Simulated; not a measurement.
SrAg5 under strains and displacements

Theory: DFT PBEsol, scalar-relativistic, plane waves, PAW.

Settings: cutoff 420 eV, Γ-centred mesh 9×9×8 on the computed 6-atom cell, Gaussian smearing of 0.10 eV; no spin polarisation.

Reference cell:

```
CELL_PARAMETERS angstrom
5.67500 0.00000 0.00000
-2.83750 4.91469 0.00000
0.00000 0.00000 4.61900
ATOMIC_POSITIONS crystal
Sr 0.00000 0.00000 0.00000
Ag 0.33333 0.66667 0.00000
Ag 0.66667 0.33333 0.00000
Ag 0.50000 0.00000 0.50000
Ag 0.50000 0.50000 0.50000
Ag 0.00000 0.50000 0.50000
```

Each variant moves atoms of this cell by the vectors given, if any (Å), and then applies a symmetric strain (tensor components, Cartesian axes). The reference cell isn't relaxed at this level. Energies are per atom at zero smearing, counted from the reference cell. Pressure is positive in compression.

1. strain (xx yy zz yz xz xy, %) 1.24 1.24 10.24 0.00 0.00 0.00
2. strain (xx yy zz yz xz xy, %) 1.63 1.63 3.13 0.00 0.00 0.00
3. strain (xx yy zz yz xz xy, %) -3.37 -3.37 -1.87 0.00 0.00 0.00
4. strain (xx yy zz yz xz xy, %) 1.64 1.64 -7.36 0.00 0.00 0.00
5. strain (xx yy zz yz xz xy, %) 3.89 3.89 0.89 0.00 0.00 0.00; moves: Ag4 (-0.212, 0.000, 0.000); Ag5 (0.106, 0.184, 0.000); Ag6 (0.106, -0.184, 0.000)
6. strain (xx yy zz yz xz xy, %) 6.40 6.40 -2.60 0.00 0.00 0.00

The reference cell has pressure -2.13 GPa, largest force 0.000 eV/Å and gap none (metal).

```json
{"variant": "1", "ΔE (meV/atom)": "117.2", "P (GPa)": "-7.89", "largest force (eV/Å)": "0.00", "gap on mesh (eV)": "0", "space group": "P6/mmm"}
{"variant": "2", "ΔE (meV/atom)": "36.4", "P (GPa)": "-5.72", "largest force (eV/Å)": "0.00", "gap on mesh (eV)": "0", "space group": "P6/mmm"}
{"variant": "3", "ΔE (meV/atom)": "12.8", "P (GPa)": "5.09", "largest force (eV/Å)": "0.00", "gap on mesh (eV)": "0", "space group": "P6/mmm"}
{"variant": "4", "ΔE (meV/atom)": "?", "P (GPa)": "?", "largest force (eV/Å)": "?", "gap on mesh (eV)": "?", "space group": "?"}
{"variant": "5", "ΔE (meV/atom)": "71.9", "P (GPa)": "-6.57", "largest force (eV/Å)": "0.34", "gap on mesh (eV)": "0", "space group": "P-62m"}
{"variant": "6", "ΔE (meV/atom)": "?", "P (GPa)": "?", "largest force (eV/Å)": "?", "gap on mesh (eV)": "?", "space group": "?"}
```

Task: Give the withheld rows.

Result:
```
variant  ΔE (meV/atom) P (GPa) largest force (eV/Å) gap on mesh (eV) space group
      4           21.8     2.59                  0.00                 0       P6/mmm
      6           71.4    -6.44                  0.00                 0       P6/mmm
```

Run times: 7 timed runs behind this (PBEsol single point; inputs of 6 atoms) needed 21 to 40 s of wall time each (median 24 s), on one thread of Arm Neoverse V1 (where recorded). Some hosts were shared with other jobs. The program was a development build.
